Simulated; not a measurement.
TaAgO₃: moving Ag off its site

TaAgO₃, Pm-3m, a = 3.999 Å (as given, not relaxed at this level: -7.4 GPa). The structure is a Materials Project entry; whether it is the stable form wasn't checked. The program: PBEsol, PAW, 420 eV, Γ-centred 8×8×8 mesh on 5 atoms, Gaussian smearing 0.05 eV; no spin polarisation.

```
CELL_PARAMETERS angstrom
3.99937 0.00000 0.00000
0.00000 3.99937 0.00000
0.00000 0.00000 3.99937
ATOMIC_POSITIONS crystal
Ta 0.00000 0.00000 0.00000
Ag 0.50000 0.50000 0.50000
O 0.00000 0.00000 0.50000
O 0.00000 0.50000 0.00000
O 0.50000 0.00000 0.00000
```

Atom 2 (Ag) moves by x along the unit vector (0.577, 0.577, 0.577), with its periodic images; all else is held. y is the free energy of the cell over the start, F the force along the path summed over the moved atoms. Symmetry makes y even in x.

| x (Å) | y (meV) | F (eV/Å) |
| --- | --- | --- |
| -0.3000 | ? | ? |
| -0.1500 | 5.46 | 0.08 |
| 0.0000 | 0.00 | 0.00 |
| 0.0375 | 0.30 | -0.02 |
| 0.0750 | 1.24 | -0.03 |
| 0.1125 | 2.91 | -0.06 |
| 0.1875 | 9.11 | -0.11 |
| 0.2250 | 14.16 | -0.16 |
| 0.2625 | 20.93 | -0.21 |

Question: Fit y = c2 x² + c4 x⁴ to the energies of the other rows, give the force constant, and predict energy and force of the missing row.

Answer: Least squares on the rows shown. y = 212.95 x² + 1317.6 x⁴. The force constant is 2 c2 = 0.426 eV/Å², for the cell as given, at -7.4 GPa (for all images moving together, not for a lone atom). The force −dy/dx at the missing row is 0.27 eV/Å (computed 0.27). At x = -0.3000 the fit asked for gives 29.84 meV. The run gave 29.83 meV, so the fit is 0.01 meV too high, a small miss on the scale of the series.

Spin–orbit coupling is left out, which can shift energies with elements as heavy as these.

Symmetry holds off the tilts and polar distortions that many cubic perovskites undergo.

Run times: 9 of the runs behind this (PBEsol single point; inputs of 5 atoms) needed 1.9 to 5.7 s of wall time each (median 5.5 s), on one thread (processor not recorded). The program was a development build.
